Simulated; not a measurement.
**How far is PAW off for BaAu₂?**

```yaml
crystal:
  lattice:
    - [4.86043, 0.00000, 0.00000]
    - [-2.43021, 4.20926, 0.00000]
    - [0.00000, 0.00000, 4.21406]
  atoms:
    - { symbol: Ba, position: [0.00000, 0.00000, 0.00000] }
    - { symbol: Au, position: [0.66667, 0.33333, 0.50000] }
    - { symbol: Au, position: [0.33333, 0.66667, 0.50000] }
```

Atom numbers follow the list: Ba1, Au2, Au3.

Structure from Materials Project entry mp-30363 (possibly hypothetical), not relaxed further.

No spin–orbit coupling, which matters for the heavy atoms here.

All numbers are computed: DFT, LDA, PAW with the program's default frozen-core files, scalar-relativistic; DFT, LDA, all-electron PAW with datasets made for the crystal, scalar-relativistic; DFT, LDA, all-electron LAPW, scalar-relativistic.

For PAW: a Γ-centred 8×8×8 k mesh, Fermi–Dirac smearing of 0.05 eV, cutoff 420 eV, no spin polarisation; the PAW files were made with PBE, and the program remakes their frozen cores for this functional. The crystal-made all-electron datasets (AE datasets) take a cutoff of 260 eV at this cell. LAPW targets a basis error of 1 meV/atom. The runs share mesh, smearing and spin set-up. Plane-wave (PAW) pressures include the program's estimate of the Pulay term.

Stress and pressure are positive in compression.

Spin–orbit coupling is left out, which moves gradients at and beside heavy atoms by some per cent and at worst by a factor of two.

In a metal, gradients converge slowly with the k mesh: the values move by tens of per cent from one mesh to another, at times in sign, so only the comparison on one mesh counts.

Levels count from the Fermi level.

| quantity | PAW | AE datasets | LAPW |
| --- | --- | --- | --- |
| pressure (GPa) | -4.92 | -4.92 | -4.92 |
| stress xx (GPa) | -5.52 | -5.52 | -5.52 |
| stress zz (GPa) | -3.72 | -3.73 | -3.73 |
| highest filled level at A (eV) | -1.805 | -1.805 | -1.805 |
| lowest empty level at A (eV) | 3.369 | 3.370 | 3.370 |
| highest filled level at Γ (eV) | -3.389 | -3.388 | -3.388 |
| lowest empty level at Γ (eV) | 1.031 | 1.031 | 1.031 |
| field gradient Vzz at Au2 (10²¹ V/m²) | ? | ? | – |

(1) Give the missing entry: row "field gradient Vzz at Au2 (10²¹ V/m²)", column "PAW".

(2) Fill in "AE datasets" for the row "field gradient Vzz at Au2 (10²¹ V/m²)".

Answers

(1) 22.08.

(2) 22.64.

Time and hardware: 3 timed runs behind this (inputs of 3 atoms) took 24 to 94 s of wall time each, on one thread (processor not recorded). The program was a development build.
